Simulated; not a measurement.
## MnAl: strain energy, fitted

MnAl, P4/mmm, a = 2.733 Å, c = 3.409 Å. The structure is a Materials Project entry; whether it is the stable form wasn't checked. The program: PBEsol, PAW, 420 eV, Γ-centred 16×16×12 mesh on 2 atoms, Gaussian smearing 0.10 eV; collinear spin, largest moment 2.2 μB. Series: uniaxial strain along a, with b, c and atoms relaxed; x is the strain in per cent. y is the free energy over the unstrained cell, V0 = 12.731 Å³/atom.

```tsv
x (%)	y (meV/atom)
-2.0	?
-1.0	0.93
0.0	0.00
1.0	0.89
2.0	3.42
```

**Question.** Fit y = c2 x² + c3 x³ to the other rows, turn c2 into a modulus, and predict the missing energy.

**Answer.** Least squares on the rows shown. y = 0.9071 x² − 0.02585 x³. In eV per unit strain² c2 is 9.071; this is Young's modulus along the axis (E = ½ Y V0 ε²): 2 × 9.071 × 160.2 / (12.731) = 228 GPa. At x = -2.0 the fit asked for gives 3.84 meV/atom. The run gave 3.81 meV/atom, so the fit is 0.03 meV/atom too high, a small miss on the scale of the series. The form still works here, 33 % of the fitted range beyond its end.

Only parallel moments were tried here.

Wall-clock times with 2 atoms in the input, where recorded: PBEsol single point, 17 s; PBEsol cell relaxation (4 runs), 1.8 to 2 min each. They ran on one thread (processor not recorded). This isn't a like-for-like benchmark. The program was a development build.
